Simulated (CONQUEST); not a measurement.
The system is AlAs.

```xyz
4
Lattice="4.0028 0.0000 0.0000 0.0000 4.0028 0.0000 0.0000 0.0000 5.6608" Properties=species:S:1:pos:R:3 pbc="T T T"
As    1.9502    3.9937    4.2431
As    3.9516    1.9923    1.4127
Al    1.9962    2.0192    2.7889
Al    3.9976    0.0178    5.6193
```

The cell isn't the ideal one: atoms moved at random, drawn with an rms of 0.05 Å.

Base run:

- Program: CONQUEST 1.3
- Functional: PBE
- Potentials or basis: PseudoDojo NC PBE, DZP, multi-site functions of range 10 bohr, grid cutoff 120 Ha
- k mesh: 7 × 7 × 5
- Occupations: fermi-dirac, width 0.05 eV
- Spin: no spin polarisation

Its results: band gap on the k mesh 1.26 eV; pressure 3.5 GPa; largest force 0.682 eV/Å.

The run is repeated on the same cell with these changes: potentials or basis from PseudoDojo NC PBE, DZP, multi-site functions of range 10 bohr, grid cutoff 120 Ha to PseudoDojo NC PBE, DZP, multi-site functions of range 5 bohr, grid cutoff 120 Ha. What comes out?

Band gap on the k mesh 1.09 eV; pressure 5.9 GPa; largest force 0.688 eV/Å.

Caveats: multi-site functions contract the basis, which raises the energy a little and makes forces and stress less exact; an odd mesh through Γ misses points on the zone boundary, where band edges often lie; the basis of atomic orbitals isn't converged, which shifts pressures, moduli and gaps.

Timing: of two timed runs behind this (PBE single point), the shorter needed 39 s of wall time and the longer 89 s, on one thread of Intel Xeon Platinum 8559C (Emerald Rapids). Launch command: `Conquest`. The hosts were shared, so the times are rough.
